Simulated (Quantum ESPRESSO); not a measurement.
The system is SiC (Moissanite).

```
Si C
1.0
     3.07600    0.00000    0.00000
    -1.53800    2.66389    0.00000
     0.00000    0.00000    5.04800
Si C
2 2
Direct
  0.66667 0.33333 0.50000
  0.33333 0.66667 0.00000
  0.66667 0.33333 0.88500
  0.33333 0.66667 0.38500
```

Program: Quantum ESPRESSO 7.5. Alike in all runs: no spin polarisation; cell as given.

Problem. Order these runs on this cell by their band gap on the k mesh, lowest first.
A. level PBE0; potentials or basis SG15 PBE 1.2; k mesh 4 × 4 × 2; cutoff (eV) 952; smearing fixed; SCF threshold 1e-07 Ry; q mesh for exact exchange 4 × 4 × 2; mesh quality coarse
B. level PBE; potentials or basis PseudoDojo 0.4.1 SR PBE standard; k mesh 6 × 6 × 3; cutoff (eV) 1116; smearing fermi-dirac 0.05 eV; SCF threshold 8e-10 Ry; iterations 0; k mesh for the Wannier functions 6 × 6 × 3; mesh quality not flagged
C. level B86bPBE; potentials or basis PseudoDojo 0.4.1 SR PBE standard; k mesh 10 × 10 × 5; cutoff (eV) 1116; smearing fermi-dirac 0.05 eV; SCF threshold 8e-10 Ry; mesh quality not flagged
D. level HCTH; potentials or basis PseudoDojo 0.4.1 SR PBE standard; k mesh 10 × 10 × 5; cutoff (eV) 1116; smearing fermi-dirac 0.05 eV; SCF threshold 8e-10 Ry; mesh quality not flagged
E. level PBE0-EpsX; potentials or basis SG15 PBE 1.2; k mesh 4 × 4 × 2; cutoff (eV) 952; smearing fixed; SCF threshold 1e-07 Ry; share of exact exchange 0.1362; q mesh for exact exchange 4 × 4 × 2; mesh quality coarse

Solution. B (2.33 eV), C (2.54 eV), D (2.93 eV), E (3.51 eV), A (4.29 eV).

Caveats: some runs use coarse meshes; the mesh misses the band edges, which the band path finds closer together (some runs).

Not every run made on this cell is shown here.

Cost: 5 timed runs behind this (inputs of 4 atoms) took 78 s to 7 min of wall time each (median 1.8 min), on one thread of Arm Neoverse V1. Among them: B86bPBE band structure, 78 s; HCTH band structure, 82 s; PBE0-EpsX single point, 1.8 min; PBE0 single point, 2.3 min. Each time covers all that its run computed. The hosts were shared with other jobs.
